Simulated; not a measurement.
# Cu2S: which structure is lowest

Aim: relax 2 candidate structures of Cu2S by the same steps and rank them by energy.

Computed with an electronic-structure code (DFT PBE, scalar-relativistic, plane waves, PAW, unless a step's input says otherwise).

## (1) The system as given

The structure is cubic, space group Fm-3m (No. 225). Conventional cell: a = 5.553 Å, b = 5.553 Å, c = 5.553 Å, α = 90.00°, β = 90.00°, γ = 90.00°. Cu (site symmetry -43m) is surrounded by 4 S at 2.40 Å. S (site symmetry m-3m) has 8 Cu at 2.40 Å as nearest neighbours.

As a file:

```cif
data_structure
_symmetry_space_group_name_H-M 'Fm-3m'
_symmetry_Int_Tables_number 225
_cell_length_a 5.5530
_cell_length_b 5.5530
_cell_length_c 5.5530
_cell_angle_alpha 90.000
_cell_angle_beta 90.000
_cell_angle_gamma 90.000
_cell_volume 171.23
loop_
_atom_site_label
_atom_site_type_symbol
_atom_site_symmetry_multiplicity
_atom_site_Wyckoff_symbol
_atom_site_fract_x
_atom_site_fract_y
_atom_site_fract_z
_atom_site_occupancy
Cu1 Cu 8 c 0.25000 0.25000 0.75000 1
S1 S 4 a 0.00000 0.00000 0.00000 1
```

This is candidate A: structure listed in a database for this formula (Fm-3m, No. 225).

## (2) Quick check of gap, pressure and forces (candidate A)

input.yaml

```yaml
crystal:
  lattice:
    - [0.0, 2.776478, 2.776478]
    - [2.776478, 0.0, 2.776478]
    - [2.776478, 2.776478, 0.0]
  atoms:
    - { symbol: Cu, position: [0.75, 0.75, 0.75], spin: 1.0 }
    - { symbol: Cu, position: [0.25, 0.25, 0.25], spin: 1.0 }
    - { symbol: S, position: [0.0, 0.0, 0.0] }
basis:
  ecutwfc: 420
kpoints:
  mp_grid: { grid: [6, 6, 6] }
hamiltonian:
  xc: pbe
scf:
  occupations: { method: gaussian, width: 0.1 }
  lower_state_search: "off"
output:
  forces: true
  stress: true
  eigenvalues: true
  populations: true
magnetization:
  spin_polarized: true
```

On the command line:

```console
dft run input.yaml --threads 1 --pin off --max-ram 2560MiB --backend cpu --events-out ev --progress --plain --runs-dir out
```

Log (excerpt; [...] marks lines left out):

```text
Warning: RAYON_NUM_THREADS=1 ignored (pool sized by the plan → 1); use --threads N
[...]
Pseudopotentials: kind: paw
Pseudopotential: Cu, paw, valence charge 19, recommended cutoff 420 eV (normal), Cu.paw
Pseudopotential: S, paw, valence charge 6, recommended cutoff 420 eV (normal), S.paw
Functional definition: PBE
[...]
Crystal: 3 atoms, lattice volume = 42.807 Å³
Basis set: ecut = 420 eV, 869 PW (Γ), exchange–correlation on 54×54×54 points (8 copies of the dense FFT grid, shifted against one another)
Bands: 28, of which v1, the nominal top of the filled ones, is band 22 counted from 1 (21 counted from 0)
Symmetry: 48 space group operations
Space group: Fm-3m (ITA 225), of the structure as read, at distance tolerance 3.5e-5 Å
Magnetic group: BNS 225.116 (UNI 1618), of the structure as read, at distance tolerance 3.5e-5 Å
k-points: 16 of 216
[...]
WARN: the starting moments were not kept: the SCF closed with an absolute magnetisation of 4.8e-6 μB, where they sum to 2 μB in size (2 sites). That is at most 0.1 of that sum. Measured as dr2_m measures the in/out step, that magnetisation stands 4.7e-12 eV from none, at or under the [...]
Free energy (F): -14152.517729 eV
[...]
E sigma→0 (E₀):  -14152.517368 eV
Entropy (-TS):   -0.000722 eV (-0.241 meV/atom)
Fermi energy:    13.062166 eV
[...]
--- Forces (eV/Å), atoms counted from 1 ---
  atom   1  Cu    -0.00000000    -0.00000000    -0.00000000
  atom   2  Cu     0.00000000     0.00000000    -0.00000000
  atom   3  S     -0.00000000     0.00000000     0.00000000
[...]
--- Stress (GPa, compression-positive) ---
        1.362893      -0.000000      -0.000000
       -0.000000       1.362893       0.000000
        0.000000      -0.000000       1.362893
  P = ⅓ Tr σ = 1.3629 GPa (13.629 kbar)
--- Band table (eV; the first three rows and the last of 32) ---
[...]
--- Löwdin populations: 3 sites ---
  site symbol       q [e]    m [muB]
     0     Cu     18.4581    -0.0000
     1     Cu     18.4581    -0.0000
     2      S      6.7389     0.0000
  spilling = 0.007840 (of n_electrons = 44.000000)
```

Run time: 5.2 s. Hardware: 1 thread of Arm Neoverse V1, shared host; peak memory 0.3 GiB.

By site:

```csv
atom,Löwdin electrons
Cu1,18.46
Cu2,18.46
S3,6.74
```

The Löwdin counts miss 0.35 of the 44 electrons, which the atomic orbitals do not span, so they are no charges.

From the probe: pressure 1.4 GPa, largest force 0.00 eV/Å, gap on this mesh none (metal). The gap decides the next run's mesh: 14×14×14 points.

## (3) Relaxing cell and atoms (candidate A)

input.yaml

```yaml
crystal:
  lattice:
    - [0.0, 2.776478, 2.776478]
    - [2.776478, 0.0, 2.776478]
    - [2.776478, 2.776478, 0.0]
  atoms:
    - { symbol: Cu, position: [0.75, 0.75, 0.75] }
    - { symbol: Cu, position: [0.25, 0.25, 0.25] }
    - { symbol: S, position: [0.0, 0.0, 0.0] }
basis:
  ecutwfc: 420
kpoints:
  mp_grid: { grid: [14, 14, 14] }
hamiltonian:
  xc: pbe
scf:
  occupations: { method: gaussian, width: 0.1 }
output:
  forces: true
  stress: true
  eigenvalues: true
  write_density: true
  write_potential: true
  elf: true
  volumetric_format: npy
relax:
  adjacent_minimum: "off"
  f_tol: 0.01
  max_steps: 80
  cell: { stress_tol: 0.05 }
```

On the command line:

```console
dft run input.yaml --threads 1 --pin off --max-ram 2560MiB --backend cpu --events-out ev --progress --plain --runs-dir out
```

Log:

```text
Warning: RAYON_NUM_THREADS=1 ignored (pool sized by the plan → 1); use --threads N
Engine: dft, aarch64-unknown-linux-gnu
[... 4 set-up lines as earlier in the session ...]
  parameter kappa = 0.804
  parameter beta = 0.06672455060314922
  exchange = pbe_x(kappa = kappa, mu = beta*pi^2/3)
  correlation = pbe_c(beta = beta)
Crystal: 3 atoms, lattice volume = 42.807 Å³
Basis set: ecut = 420 eV, 869 PW (Γ), exchange–correlation on 54×54×54 points (8 copies of the dense FFT grid, shifted against one another)
Bands: 27, of which v1, the nominal top of the filled ones, is band 22 counted from 1 (21 counted from 0)
[... 2 set-up lines as earlier in the session ...]
k-points: 104 of 2744
Non-local potential: Cu, projectors of the file, l = 0: 3, l = 1: 2, l = 2: 3, l = 3: 1
Non-local potential: S, projectors of the file, l = 0: 2, l = 1: 2, l = 2: 2
PAW form: soft (Blöchl's): semilocal exchange-correlation on the pseudo side does not see the compensation charge
PAW one-centre angular grid: Cu, 590 points (default); XC on 64 Gauss nodes
PAW one-centre angular grid: S, 110 points (default); XC on 64 Gauss nodes
Initial density: superposition of atomic densities (neutral atoms: chi_scale 0, normalization atom), corrected by the library's trained network
Initial wavefunctions: pseudopotential atomic-orbital guess
Functional: x = pbe(κ = 0.804, μ = 0.2195149727645171), c = pbe(β = 0.06672455060314922)
SCF iter   1: F=—  HF=-14152.534265 eV  |F-HF|=—  |Δ(HF+E_count)|=         —  Δρ=2.43e-3  dr2=3.21e-3  ethr=1.77e-3  ⟨swp⟩=5.0  Hψ=11460  notcnv=0
preconditioner: auto → Kerker (q_TF=auto, 2.741 Å⁻¹)  [metal: Δε(μ)=0.073 eV  Ē_g=9.028 eV  σ=0.100 eV  W_gap=0.39  n_scr=14 (ndim 8)  ℏωp=30.0 eV  f_vac=0.047  D(μ)=0.09/eV (n_scr^D=0)]
SCF iter   2: F=—  HF=-14152.533943 eV  |F-HF|=—  |Δ(HF+E_count)|=   3.21e-4  Δρ=1.98e-3  dr2=1.11e-3  ethr=7.29e-6  ⟨swp⟩=2.1  Hψ=5066  notcnv=0
SCF iter   3: F=—  HF=-14152.533824 eV  |F-HF|=—  |Δ(HF+E_count)|=   1.20e-4  Δρ=9.72e-4  dr2=5.02e-4  ethr=2.52e-6  ⟨swp⟩=2.3  Hψ=4269  notcnv=0  defer=4
SCF iter   4: F=—  HF=-14152.533806 eV  |F-HF|=—  |Δ(HF+E_count)|=   1.72e-5  Δρ=2.52e-4  dr2=4.00e-5  ethr=1.14e-6  ⟨swp⟩=2.0  Hψ=3973  notcnv=0
SCF iter   5: F=—  HF=-14152.533806 eV  |F-HF|=—  |Δ(HF+E_count)|=   1.85e-7  Δρ=1.93e-4  dr2=1.66e-5  ethr=9.10e-8  ⟨swp⟩=2.0  Hψ=4030  notcnv=0
SCF iter   6: F=—  HF=-14152.533814 eV  |F-HF|=—  |Δ(HF+E_count)|=   7.46e-6  Δρ=5.20e-5  dr2=8.17e-7  ethr=3.77e-8  ⟨swp⟩=2.0  Hψ=4043  notcnv=0
SCF iter   7: F=—  HF=-14152.533815 eV  |F-HF|=—  |Δ(HF+E_count)|=   8.19e-7  Δρ=7.74e-5  dr2=1.36e-6  ethr=1.86e-9  ⟨swp⟩=2.0  Hψ=4085  notcnv=0
SCF iter   8: F=-14152.533814 eV  HF=-14152.533814 eV  |F-HF|=8.51e-8  |Δ(HF+E_count)|=   2.17e-7  Δρ=1.82e-5  dr2=7.73e-8  ethr=2.27e-10  ⟨swp⟩=9.1  Hψ=19203  notcnv=0
SCF 1 converged in 8 iterations: F = -14152.533814 eV  dr2 = 7.73e-8
relax step   1: F+E_penalty+E_count = -14152.53381426 eV  Δ(F+E_penalty+E_count) = +0.000e0 eV  max|allowed force component| = 3.855e-18 eV/Å  Δτ_max = 0.0000 Å  P = +1.336 GPa  Ω = 42.807 Å³  (8 SCF iters, dr2 threshold 1.00e-7 eV, accepted)
Crystal: 3 atoms, lattice volume = 43.073 Å³
Initial density: handed on by an earlier stage of this run
Initial wavefunctions: those handed on with the density
iter 1 solved again at ethr=1.30e-6 eV; its pass at ethr=3.10e-3 eV (dr2=5.74e-4 eV) is discarded
SCF iter   1: F=—  HF=-14152.535526 eV  |F-HF|=—  |Δ(HF+E_count)|=         —  Δρ=1.48e-3  dr2=6.50e-4  ethr=1.30e-6  ⟨swp⟩=2.6  Hψ=12655  notcnv=0
preconditioner: auto → Kerker (q_TF=auto, 2.738 Å⁻¹)  [metal: Δε(μ)=0.071 eV  Ē_g=8.985 eV  σ=0.100 eV  W_gap=0.38  n_scr=14 (ndim 8)  ℏωp=29.9 eV  f_vac=0.047  D(μ)=0.09/eV (n_scr^D=0)]
SCF iter   2: F=—  HF=-14152.535458 eV  |F-HF|=—  |Δ(HF+E_count)|=   6.81e-5  Δρ=7.29e-4  dr2=8.80e-5  ethr=1.30e-6  ⟨swp⟩=2.4  Hψ=4387  notcnv=0
SCF iter   3: F=—  HF=-14152.535368 eV  |F-HF|=—  |Δ(HF+E_count)|=   8.94e-5  Δρ=2.85e-4  dr2=3.52e-5  ethr=2.00e-7  ⟨swp⟩=2.0  Hψ=5034  notcnv=0
SCF iter   4: F=—  HF=-14152.535359 eV  |F-HF|=—  |Δ(HF+E_count)|=   9.24e-6  Δρ=7.35e-5  dr2=1.26e-6  ethr=7.99e-8  ⟨swp⟩=2.1  Hψ=3472  notcnv=0
SCF iter   5: F=-14152.535361 eV  HF=-14152.535361 eV  |F-HF|=2.81e-8  |Δ(HF+E_count)|=   1.67e-6  Δρ=1.78e-5  dr2=1.33e-7  ethr=6.82e-10  ⟨swp⟩=9.2  Hψ=22351  notcnv=0
SCF 2 converged in 5 iterations: F = -14152.535361 eV  dr2 = 1.33e-7
relax step   2: F+E_penalty+E_count = -14152.53536071 eV  Δ(F+E_penalty+E_count) = -1.546e-3 eV  max|allowed force component| = 1.419e-16 eV/Å  Δτ_max = 0.0000 Å  P = +0.703 GPa  Ω = 43.073 Å³  energy of the carried Pulay correction = -1.461e-4 eV  (5 SCF iters, dr2 threshold 3.00e-7 eV, accepted)
Crystal: 3 atoms, lattice volume = 43.373 Å³
iter 1 solved again at ethr=1.61e-6 eV; its pass at ethr=3.10e-3 eV (dr2=7.08e-4 eV) is discarded
SCF iter   1: F=—  HF=-14152.536060 eV  |F-HF|=—  |Δ(HF+E_count)|=         —  Δρ=1.62e-3  dr2=7.90e-4  ethr=1.61e-6  ⟨swp⟩=2.4  Hψ=12491  notcnv=0
preconditioner: auto → Kerker (q_TF=auto, 2.735 Å⁻¹)  [metal: Δε(μ)=0.069 eV  Ē_g=8.941 eV  σ=0.100 eV  W_gap=0.37  n_scr=14 (ndim 8)  ℏωp=29.8 eV  f_vac=0.048  D(μ)=0.09/eV (n_scr^D=0)]
SCF iter   2: F=—  HF=-14152.535973 eV  |F-HF|=—  |Δ(HF+E_count)|=   8.69e-5  Δρ=7.98e-4  dr2=1.06e-4  ethr=1.61e-6  ⟨swp⟩=2.2  Hψ=4178  notcnv=0
SCF iter   3: F=—  HF=-14152.535876 eV  |F-HF|=—  |Δ(HF+E_count)|=   9.72e-5  Δρ=3.16e-4  dr2=4.40e-5  ethr=2.41e-7  ⟨swp⟩=2.1  Hψ=5036  notcnv=0
SCF iter   4: F=—  HF=-14152.535865 eV  |F-HF|=—  |Δ(HF+E_count)|=   1.11e-5  Δρ=8.53e-5  dr2=1.80e-6  ethr=1.00e-7  ⟨swp⟩=2.1  Hψ=3507  notcnv=0
SCF iter   5: F=-14152.535867 eV  HF=-14152.535867 eV  |F-HF|=6.02e-8  |Δ(HF+E_count)|=   2.18e-6  Δρ=2.17e-5  dr2=2.14e-7  ethr=6.82e-10  ⟨swp⟩=9.3  Hψ=22417  notcnv=0
SCF 3 converged in 5 iterations: F = -14152.535867 eV  dr2 = 2.14e-7
relax step   3: F+E_penalty+E_count = -14152.53586739 eV  Δ(F+E_penalty+E_count) = -5.067e-4 eV  max|allowed force component| = 1.072e-16 eV/Å  Δτ_max = 0.0000 Å  P = +0.019 GPa  Ω = 43.373 Å³  energy of the carried Pulay correction = -3.094e-4 eV  (5 SCF iters, dr2 threshold 3.00e-7 eV, accepted)
Initial wavefunctions: pseudopotential atomic-orbital guess (no wavefunctions were taken with the density)
iter 1 solved again at ethr=2.36e-7 eV; its pass at ethr=3.10e-3 eV (dr2=1.04e-4 eV) is discarded
SCF iter   1: F=—  HF=-14152.536197 eV  |F-HF|=—  |Δ(HF+E_count)|=         —  Δρ=3.88e-5  dr2=2.89e-7  ethr=2.36e-7  ⟨swp⟩=3.0  Hψ=18128  notcnv=0
preconditioner: auto → Kerker (q_TF=auto, 2.735 Å⁻¹)  [metal: Δε(μ)=0.065 eV  Ē_g=8.930 eV  σ=0.100 eV  W_gap=0.36  n_scr=14 (ndim 8)  ℏωp=29.8 eV  f_vac=0.047  D(μ)=0.09/eV (n_scr^D=0)]
SCF iter   2: F=—  HF=-14152.536163 eV  |F-HF|=—  |Δ(HF+E_count)|=   3.38e-5  Δρ=4.09e-5  dr2=5.71e-7  ethr=6.56e-10  ⟨swp⟩=2.0  Hψ=5056  notcnv=0
SCF iter   3: F=—  HF=-14152.536163 eV  |F-HF|=—  |Δ(HF+E_count)|=   1.53e-8  Δρ=2.32e-5  dr2=1.07e-7  ethr=6.56e-10  ⟨swp⟩=2.5  Hψ=4657  notcnv=0
SCF iter   4: F=—  HF=-14152.536163 eV  |F-HF|=—  |Δ(HF+E_count)|=   1.54e-8  Δρ=7.70e-6  dr2=2.69e-8  ethr=2.43e-10  ⟨swp⟩=2.3  Hψ=4392  notcnv=0
SCF iter   5: F=—  HF=-14152.536163 eV  |F-HF|=—  |Δ(HF+E_count)|=   1.79e-8  Δρ=2.32e-6  dr2=3.51e-9  ethr=6.12e-11  ⟨swp⟩=2.0  Hψ=4162  notcnv=0
SCF iter   6: F=—  HF=-14152.536163 eV  |F-HF|=—  |Δ(HF+E_count)|=   4.86e-9  Δρ=1.13e-6  dr2=7.28e-10  ethr=7.97e-12  ⟨swp⟩=2.0  Hψ=4157  notcnv=0
SCF iter   7: F=—  HF=-14152.536163 eV  |F-HF|=—  |Δ(HF+E_count)|=  5.40e-10  Δρ=3.35e-7  dr2=5.77e-11  ethr=1.66e-12  ⟨swp⟩=2.0  Hψ=4134  notcnv=0
SCF iter   8: F=-14152.536163 eV  HF=-14152.536163 eV  |F-HF|=1.82e-12  |Δ(HF+E_count)|=  2.36e-11  Δρ=8.19e-8  dr2=2.14e-12  ethr=1.00e-12  ⟨swp⟩=5.0  Hψ=11362  notcnv=0
SCF 4 converged in 8 iterations: F = -14152.536163 eV  dr2 = 2.14e-12
relax step   4: F+E_penalty+E_count = -14152.53616316 eV  Δ(F+E_penalty+E_count) = -2.958e-4 eV  max|allowed force component| = 1.129e-16 eV/Å  Δτ_max = 0.0000 Å  P = +0.012 GPa  Ω = 43.373 Å³  stress off target by 1.15e-2 GPa  SCF on the basis re-selected at this cell (its energy is not comparable with the rows above)  (8 SCF iters)
basis re-selected at this cell: Δ(F+E_penalty+E_count) = -2.958e-4 eV, ΔP = -0.007 GPa vs the last step (what re-selecting the basis moved, of the pressure what is left beyond the Pulay correction that the steps carried, after the strain that the cell walked since its last selection, with what the two solves' SCF thresholds leave and, on support functions, any second-order correction that the steps lacked; it is no measure of the basis error at this ecutwfc). This SCF's stress stands 1.15e-2 GPa from its target on what of the cell is left free (relax.cell.stress_tol is 5.00e-2 GPa) and its largest allowed force component is 1.13e-16 eV/Å (relax.f_tol is 1.00e-2 eV/Å): within both
SCF converged after 8 iterations
Free energy (F): -14152.536163 eV
Harris-Foulkes:  -14152.536163 eV  (|F-HF|=1.82e-12)
Internal energy: -14152.535692 eV  (E = F + TS)
E sigma→0 (E₀):  -14152.535927 eV
Entropy (-TS):   -0.000471 eV (-0.157 meV/atom)
Fermi energy:    12.806483 eV
--- Per-component energies (eV) ---
  E_band       = -839.966430
  E_kinetic    = 708.663994
  E_local      = -9875.964947  (includes V_loc(G=0)·N_el)
  E_nonlocal   = 828.894039
  E_hartree    = 4377.983771
  E_xc         = -274.065209
  E_vxc        = -315.839456  (∫ρ·V_xc dr)
  E_paw        = -3944.006670  (= ΣΔE_a)
  E_vpaw       = -941.688319  (= ΣTr[D̂ρ^β])
  E_aug_tail   = 0.000565  (compensation charges beyond the density's cutoff)
  E_ewald      = -5974.041235
  E_smearing   = -0.000471  (= −TS)
  E_closure    = 0.000000  (closes the sum)
  Σ components = -14152.536163   (vs F -14152.536163, Δ=0.00e0)
--- Forces (eV/Å), atoms counted from 1 ---
  atom   1  Cu    -0.00000000     0.00000000     0.00000000
  atom   2  Cu     0.00000000    -0.00000000    -0.00000000
  atom   3  S     -0.00000000     0.00000000     0.00000000
  max |Σ_I F_I| component: 4.63e-18 eV/Å
--- Stress (GPa, compression-positive) ---
        0.011503      -0.000000      -0.000000
       -0.000000       0.011503      -0.000000
        0.000000      -0.000000       0.011503
  P = ⅓ Tr σ = 0.0115 GPa (0.115 kbar)
--- Band table (eV; the first three rows and the last of 104) ---
  k-point 0: bands = ["-99.6506", "-99.6467", "-57.0619", "-57.0619", "-57.0619", "-57.0449", "-57.0449", "-57.0449", "-2.5804", "7.1107", "7.1107", "7.1107", "9.0730", "9.0730", "10.5085", "10.5085", "10.5085", "10.9652", "10.9652", "11.8229", "12.7719", "12.7719", "12.7719", "16.0958", "16.0958", "16.0958", "21.4573"]
  k-point 1: bands = ["-99.6505", "-99.6468", "-57.0617", "-57.0616", "-57.0616", "-57.0452", "-57.0452", "-57.0452", "-2.5440", "7.0021", "7.1211", "7.1211", "9.0902", "9.0902", "10.4793", "10.4911", "10.4911", "10.9286", "10.9286", "11.7662", "12.7198", "12.7198", "12.8373", "16.0358", "16.2319", "16.2319", "21.7736"]
  k-point 2: bands = ["-99.6504", "-99.6469", "-57.0610", "-57.0610", "-57.0610", "-57.0458", "-57.0458", "-57.0458", "-2.4391", "6.7115", "7.1503", "7.1503", "9.1419", "9.1419", "10.3963", "10.4380", "10.4380", "10.8255", "10.8255", "11.5668", "12.5995", "12.5995", "13.0042", "16.0236", "16.5746", "16.5746", "21.3841"]
  k-point 103: bands = ["-99.6487", "-99.6484", "-57.0648", "-57.0644", "-57.0558", "-57.0513", "-57.0428", "-57.0424", "-1.4206", "5.7442", "6.2304", "7.3017", "9.2571", "9.4735", "9.4984", "10.0551", "10.1308", "10.2368", "10.3466", "10.4327", "11.1369", "11.1469", "16.4429", "16.6192", "17.7309", "17.9517", "22.5246"]
--- Relaxed structure (3 steps of the walk, 3 accepted, 1 SCFs on fresh bases) ---
  F+E_penalty+E_count = -14152.53616316 eV   max|allowed force component| = 1.129e-16 eV/Å   (the final SCF, on the basis selected at the relaxed cell)
  cell:  # Å, volume = 43.3734 Å³
    - [3.82152902467169e-35, 2.788673966709161, 2.788673966709161]
    - [2.788673966709161, -2.770608542886977e-34, 2.788673966709161]
    - [2.788673966709161, 2.788673966709161, -2.2292252643918213e-35]
  atoms:
    - { symbol: Cu, position: [0.7499999999999998, 0.7499999999999998, 0.7499999999999998] }
    - { symbol: Cu, position: [0.24999999999999997, 0.24999999999999997, 0.24999999999999997] }
    - { symbol: S, position: [7.969254853094941e-35, -7.306906508674508e-35, 1.02061858526603e-35] }
```

Wall time 33 s (1 thread of Arm Neoverse V1, shared host); peak memory 0.4 GiB.

The steps of the relaxation:

```
step  energy from step 1 (eV/cell)  largest force component (eV/Å)  pressure (GPa)  volume (Å³)
   1                        0.0000                          0.0000            1.34        42.81
   2                       -0.0015                          0.0000            0.70        43.07
   3                       -0.0021                          0.0000            0.02        43.37
   4                       -0.0023                          0.0000            0.01        43.37
```

Step 1 is the start. Step 4 repeats the geometry before it on a plane-wave basis chosen anew for that cell, so its energy need not be comparable with the rows above.

Lengths and angles in the start's conventional setting:

|  | before | after | change |
| --- | --- | --- | --- |
| a (Å) | 5.553 | 5.577 | +0.4 % |
| b (Å) | 5.553 | 5.577 | +0.4 % |
| c (Å) | 5.553 | 5.577 | +0.4 % |
| volume (Å³/atom) | 14.27 | 14.46 | +1.3 % |
| shortest distance (Å) | 2.405 | 2.415 | +0.4 % |
| space group (0.01 Å) | Fm-3m | Fm-3m | same |

Forces and stress were held to the start's 48 operations: a distortion of lower symmetry was not tested.

The maps below are laid out on this run's own conventional cell (a, b, c = 5.577, 5.577, 5.577 Å).

Density in a lattice plane of the grid's cell (edges 5.58 and 5.58 Å, at 0.250 of the third edge), which holds Cu.

Values in e/Å³, 12 rows by 12 columns:
```
 0.16  0.19  0.34  0.58  0.34  0.20  0.16  0.19  0.34  0.58  0.34  0.20
 0.17  0.34  3.20 12.56  3.19  0.34  0.17  0.34  3.20 12.56  3.19  0.34
 0.18  0.58 12.56 70.38 12.56  0.58  0.18  0.58 12.56 70.38 12.56  0.58
 0.17  0.34  3.19 12.56  3.20  0.34  0.17  0.34  3.19 12.56  3.20  0.34
 0.16  0.20  0.34  0.58  0.34  0.19  0.16  0.20  0.34  0.58  0.34  0.19
 0.16  0.16  0.17  0.18  0.17  0.16  0.16  0.16  0.17  0.18  0.17  0.16
 0.16  0.19  0.34  0.58  0.34  0.20  0.16  0.19  0.34  0.58  0.34  0.20
 0.17  0.34  3.20 12.56  3.19  0.34  0.17  0.34  3.20 12.56  3.19  0.34
 0.18  0.58 12.56 70.38 12.56  0.58  0.18  0.58 12.56 70.38 12.56  0.58
 0.17  0.34  3.19 12.56  3.20  0.34  0.17  0.34  3.19 12.56  3.20  0.34
 0.16  0.20  0.34  0.58  0.34  0.19  0.16  0.20  0.34  0.58  0.34  0.19
 0.16  0.16  0.17  0.18  0.17  0.16  0.16  0.16  0.17  0.18  0.17  0.16
```
Columns run along the first of these edges and rows up along the second, over one cell in 12 and 12 even steps from the bottom left corner. Atoms in the plane (fractional): Cu at (0.25, 0.75), Cu at (0.75, 0.25), Cu at (0.25, 0.25), Cu at (0.75, 0.75).

ELF in the same plane.

Ten even steps from ' ' (0.14) to '@' (0.93):
```
::....              ....::....              ....
....                  ......                  ..
          ..::..                  ..::..        
        ::++##++::              ::++##++::      
      ..--%%@@%%--              --%%@@%%--..    
        ::++##++::              ::++##++::      
          ..::..                  ..::..        
....                  ......                  ..
::....              ....::....              ....
::::....          ....::::::....          ....::
::....              ....::....              ....
....                  ......                  ..
          ..::..                  ..::..        
        ::++##++::              ::++##++::      
        --%%@@%%--..          ..--%%@@%%--      
        ::++##++::              ::++##++::      
          ..::..                  ..::..        
....                  ......                  ..
::....              ....::....              ....
::::....          ....::::::....          ....::
```
Columns run along the first of these edges and rows up along the second, over one cell in 24 and 20 even steps from the bottom left corner. Atoms in the plane (fractional): Cu at (0.25, 0.75), Cu at (0.75, 0.25), Cu at (0.25, 0.25), Cu at (0.75, 0.75).

Both are smooth fields of the valence electrons: close to the nuclei they are not physical.

Outside the cores ELF peaks at 0.83 in the shell around S, 0.8 Å from S.

[end of part 1 of 3]
